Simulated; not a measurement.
Input for the program (plane-wave DFT, PAW):

```yaml
crystal:
  lattice:
    - [4.2090815502, 0.0, 0.0]
    - [0.0, 4.2090815502, 0.0]
    - [0.0, 0.0, 5.9997409559]
  atoms:
    - { symbol: In, position: [0.0, 0.0, 0.5] }
    - { symbol: Ga, position: [0.5, 0.5, 0.0] }
    - { symbol: As, position: [0.5, 0.0, 0.7692714417] }
    - { symbol: As, position: [0.0, 0.5, 0.2307285583] }
basis:
  ecutwfc: 500
kpoints:
  mp_grid: { grid: [10, 10, 8] }
hamiltonian:
  xc: r2scan
scf:
  occupations: { method: gaussian, width: 0.1 }
  n_extra_bands: 10
output:
  forces: true
  stress: true
  eigenvalues: true
  populations: true
  dos: { projected: true, de: 0.02, nscf_kmesh: { grid: [15, 15, 12] } }
  bader: false
```

Run as
```bash
dft run input.yaml --threads 1 --pin off --max-ram 2560MiB --backend cpu --events-out ev --progress --plain --runs-dir out
```

Method: DFT r2SCAN, scalar-relativistic, plane waves, PAW.

Part of what the program printed, abridged:

```
Error: checkpoint.write: ck already holds an earlier run's record — point checkpoint.write elsewhere, resume that run or, if it is complete, take its recorded result, or move the directory away; unasked, a fresh run replaces only a completed run, and never one that it reads
`dft run` on that run's directory resumes the run, reports it if it is complete, or says why it cannot. `--resume` on an input does so where the record shows the same inputs, and else moves that run aside where it may
```

The program refused the input.

It took 1.3 s on 1 thread of AMD EPYC 9R45 96-Core Processor (Zen 5), with other jobs on the host, peak memory 0.25 GiB.